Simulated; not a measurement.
Runs of the program on KBr. The structure is cubic, space group Fm-3m (No. 225). Conventional cell: a = 6.600 Å, b = 6.600 Å, c = 6.600 Å, α = 90.00°, β = 90.00°, γ = 90.00°. Around Br (site symmetry m-3m) lie 6 K at 3.30 Å. K (site symmetry m-3m) has 6 Br at 3.30 Å as nearest neighbours.

| task | level | potentials or basis | cell | k mesh | cutoff (eV) | smearing | basis error allowed | gap on the mesh (eV) | pressure (GPa) | relaxed volume (Å³/atom) |
| --- | --- | --- | --- | --- | --- | --- | --- | --- | --- | --- |
| Born charges and dielectric tensor | PBE | all-electron PAW datasets made for the crystal | as given | 7 × 7 × 7 | 220 | fixed | - | 4.44 | - | - |
| relaxation of cell and atoms | PBEsol+D4 | all-electron LAPW, scalar-relativistic | relaxed | 7 × 7 × 7 | - | fermi-dirac 0.05 eV | 0.001 eV/atom | 4.40 | 0.0 | (a) |
| single point | PBE | all-electron LAPW, scalar-relativistic | as given | 4 × 4 × 4 | 107 | fermi-dirac 0.02 eV | 0.004 eV/atom | (b) | 0.7 | - |
| relaxation of cell and atoms | RPBE | all-electron LAPW, scalar-relativistic | relaxed | 7 × 7 × 7 | - | fermi-dirac 0.05 eV | 0.001 eV/atom | 4.40 | 0.0 | 41.41 |
| phonons | PBEsol | all-electron LAPW, scalar-relativistic | as given | 5 × 5 × 5 | 137 | fermi-dirac 0.05 eV | 0.001 eV/atom | 4.28 | - | - |

Alike in all rows: no spin polarisation.

Task: Estimate the missing entries.

Result: (a) 34.23; (b) 4.43.

Caveats: an odd mesh through Γ misses points on the zone boundary, where band edges often lie (some runs); the program warned that the printed levels may be off, so bands, gaps and densities of states are rough (some runs); the volume moved by over 15 % (some runs); the volume moved by +15 % from the deposited cell, more than functionals usually miss (some runs).

A k mesh can miss the band edges, and the runs leave out spin-orbit coupling on Br.

The runs don't all hold the same shells in valence.

Time and hardware: 5 timed runs behind this needed 1.6 to 16 s of wall time each (median 8.9 s), on one thread of Intel Xeon Platinum 8175M (Skylake/Cascade Lake). Among them: PBE single point (2 atoms), 1.6 s; PBEsol phonon run, 8.8 s; PBEsol+D4 cell relaxation (2 atoms), 8.9 s; RPBE cell relaxation (2 atoms), 11 s. Launch command: `dft run input.yaml --threads 1 --pin off --max-ram 3072MiB --backend cpu --events-out ev --progress --plain --runs-dir out`. This isn't a like-for-like benchmark. The hosts were shared, and the program was a development build.
